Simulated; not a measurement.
# TaAl3: under pressure

One table from this session's results is given with a row withheld; the runs are named, their logs left out.

Method: DFT PBEsol, scalar-relativistic, plane waves, PAW.

1 further run of the same task is left out (set aside as unsound or not needed).

## Starting point

The structure is tetragonal, space group I4/mmm (No. 139). The conventional cell has a = 3.829 Å, b = 3.829 Å, c = 8.503 Å, α = 90.00°, β = 90.00°, γ = 90.00°. Ta (site symmetry 4/mmm) has 12 Al at 2.71 to 2.86 Å in its first shell of neighbours. Al (site symmetry 4/mmm) is surrounded by 4 Ta at 2.71 Å and 8 Al at 2.86 Å. Al (site symmetry -4m2) has 8 Al at 2.71 to 2.86 Å and 4 Ta at 2.86 Å in its first shell of neighbours.

Structure file:

```
CELL_PARAMETERS angstrom
-1.91456 1.91456 4.25149
1.91456 -1.91456 4.25149
1.91456 1.91456 -4.25149
ATOMIC_POSITIONS crystal
Ta 0.50000 0.50000 0.00000
Al 0.00000 0.00000 0.00000
Al 0.75000 0.25000 0.50000
Al 0.25000 0.75000 0.50000
```

It is the result of an earlier relaxation at this level (volume 15.58 Å³/atom; gap on the mesh: none (metal)).

Set-up of the first run:

Contents of input.yaml:

```yaml
crystal:
  lattice:
    - [-1.9267146419, 1.9267146419, 4.2784806452]
    - [1.9267146419, -1.9267146419, 4.2784806452]
    - [1.9267146419, 1.9267146419, -4.2784806452]
  atoms:
    - { symbol: Ta, position: [0.5, 0.5, 0.0] }
    - { symbol: Al, position: [0.0, 0.0, 0.0] }
    - { symbol: Al, position: [0.75, 0.25, 0.5] }
    - { symbol: Al, position: [0.25, 0.75, 0.5] }
basis:
  ecutwfc: 420
kpoints:
  mp_grid: { grid: [16, 16, 16] }
hamiltonian:
  xc: pbesol
scf:
  occupations: { method: gaussian, width: 0.1 }
output:
  forces: true
  stress: true
  eigenvalues: true
  write_density: true
  write_potential: true
  elf: true
  volumetric_format: npy
relax:
  adjacent_minimum: "off"
  f_tol: 0.008
  max_steps: 50
  cell: { stress_tol: 0.08, p_target: -2.0 }
```

The run is started by

```
$ dft run input.yaml --threads 1 --pin off --max-ram 2560MiB --backend cpu --events-out ev --progress --plain --runs-dir out
```

Steps of the session up to this table: Target pressure -2 GPa; Relaxing at 2 GPa; 5 GPa; Relaxing at 10 GPa; Target pressure 20 GPa; Relaxing at 40 GPa.

One of the session's tables, all rows but one given; the rest of the session is left out.

It belongs to the step «Volume, cell and gap against pressure». Lengths are those of the vectors of the cell that was run:

| P (GPa) | V (Å³/atom) | a (Å) | b (Å) | c (Å) | ΔH (eV/atom) |
| --- | --- | --- | --- | --- | --- |
| -2 | 15.81 | 5.066 | 5.066 | 5.066 | -0.196 |
| 0 | 15.58 | 5.040 | 5.040 | 5.040 | 0.000 |
| 2 | 15.36 | 5.016 | 5.016 | 5.016 | 0.193 |
| 5 | ? | ? | ? | ? | ? |
| 10 | 14.62 | 4.932 | 4.932 | 4.932 | 0.941 |
| 20 | 13.89 | 4.847 | 4.847 | 4.847 | 1.830 |
| 40 | 12.81 | 4.716 | 4.716 | 4.716 | 3.493 |

Estimate the missing values for P (GPa) = 5.

Worked estimate for «V (Å³/atom)». A straight line through the neighbours (2, 15.36) and (10, 14.62) gives 15.36 + (14.62 − 15.36) × (5 − 2) / (10 − 2) = 15.08; a parabola fitted to 4 rows on both sides gives 15.07.

As computed: V (Å³/atom): 15.07; a (Å): 4.983; b (Å): 4.983; c (Å): 4.983; ΔH (eV/atom): 0.478. In «V (Å³/atom)» the line misses by +0.01 and the parabola by 0.00.

ΔH is E + PV over the energy at zero pressure; a, b and c are the vectors of the computed cell. 

Run times: 7 timed runs behind this (inputs of 4 atoms) took 31 to 95 s of wall time each (median 35 s), on one thread of Arm Neoverse V1 or Intel Xeon 6975P-C (Granite Rapids). For example: PBEsol cell relaxation, 95 s. The hosts were shared, so the times are rough. The program was a development build.
